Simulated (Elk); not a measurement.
Cu: Kohn–Sham core eigenvalues

```xyz
2
Lattice="2.5341 0.0000 0.0000 -1.2670 2.1946 0.0000 0.0000 0.0000 4.1126" Properties=species:S:1:pos:R:3 pbc="T T T"
Cu    0.0000    1.4631    1.0281
Cu    1.2670    0.7315    3.0844
```

Atoms are numbered in the order listed.

Conventional cell: a = 2.534 Å, b = 2.534 Å, c = 4.113 Å, α = 90.00°, β = 90.00°, γ = 120.00°. Cu (atom 1) has 12 Cu at 2.52 to 2.53 Å as nearest neighbours.

The cell is the one relaxed in the Materials Project (mp-989782), not relaxed further here; entries there can be hypothetical.

These are results of DFT, PBE, all-electron APW+lo, Dirac cores, scalar-relativistic bands in Elk 11.2.3 with local patches, not measurements.

Settings: a Γ-centred 13×13×7 k mesh, Fermi–Dirac smearing of 0.0544 eV, R·Kmax = 8 on the mean sphere radius, lmax = 10, no spin polarisation; no run of a second program bears this one out, and levels, gaps and moments can depend on Elk's basis and start.

Levels are Kohn–Sham eigenvalues in eV below the Fermi level. Cores are solved by the Dirac equation on point nuclei, without Breit or QED terms; the bands are scalar-relativistic. These are initial-state values: measured binding energies are usually larger (except deep s levels of the heaviest atoms), while splittings and shifts carry over better.

Cu1 (sphere radius 2.19 bohr, 27.84 e inside): 1s 8847.0, 2s 1060.48, 2p1/2 928.74, 2p3/2 908.24, 3s 112.66

**Question.** What are the spin–orbit splittings of the core shells of Cu1?

**Answer.** 2p 20.5 eV.

Shifts from these values (positive: deeper below the Fermi level) under changes of the run:

| change | Cu1 1s (eV) | Cu1 3s (eV) |
| --- | --- | --- |
| functional LDA | ? | ? |
| volume scaled by 1.05 | -0.09 | -0.12 |

**Question.** Give the missing entry: row "functional LDA", column "Cu1 3s (eV)".

**Answer.** -0.84.

**Question.** What belongs in the row "functional LDA", column "Cu1 1s (eV)"?

**Answer.** -18.04.

Cost: 3 timed runs behind this (inputs of 2 atoms) needed 51 to 68 s of wall time each, on one thread of Arm Neoverse N1 (where recorded). Some hosts were shared with other jobs.
